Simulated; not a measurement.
# Two states of LaMnO$_{3}$

```
La O Mn
1.0
     2.74733    1.58617    4.42040
    -2.74733    1.58617    4.42040
     0.00000   -3.17235    4.42040
La O Mn
2 6 2
Direct
  0.75000 0.75000 0.75000
  0.25000 0.25000 0.25000
  0.80670 0.69330 0.25000
  0.25000 0.80670 0.69330
  0.69330 0.25000 0.80670
  0.19330 0.30670 0.75000
  0.75000 0.19330 0.30670
  0.30670 0.75000 0.19330
  0.00000 0.00000 0.00000
  0.50000 0.50000 0.50000
```

Method: PBE; PAW, plane waves to 420 eV, 4×4×4 Γ-centred mesh, fermi-dirac occupations (width 0.1 eV), atoms fixed.

State A: Mn9 up, Mn10 up (collinear spin). State B: Mn9 up, Mn10 down (collinear spin).

Question: Compare the two self-consistent states.

Answer: State A is lower by 48.4 meV an atom at zero smearing; in free energy at this smearing B lies +44.2 meV an atom from A.

| state | free energy (meV/atom) | largest moment in a small sphere (μB) | net moment (μB/cell) | gap on mesh (eV) | pressure (GPa) | largest force (eV/Å) |
| --- | --- | --- | --- | --- | --- | --- |
| A | 0.0 | 2.99 | 7.36 | metal | 7.1 | 0.03 |
| B | 44.2 | 2.73 | 0.00 | metal | 6.4 | 0.20 |

Origin: a database entry at a rescaled volume. Caveats: semilocal functionals often miss the gap of such magnets; the k mesh is coarse if the cell is a metal.

Run times: of two timed runs behind this (inputs of 10 atoms), the shorter took 29 s of wall time and the longer 32 s, on 2 threads (processor not recorded). The program was a development build.
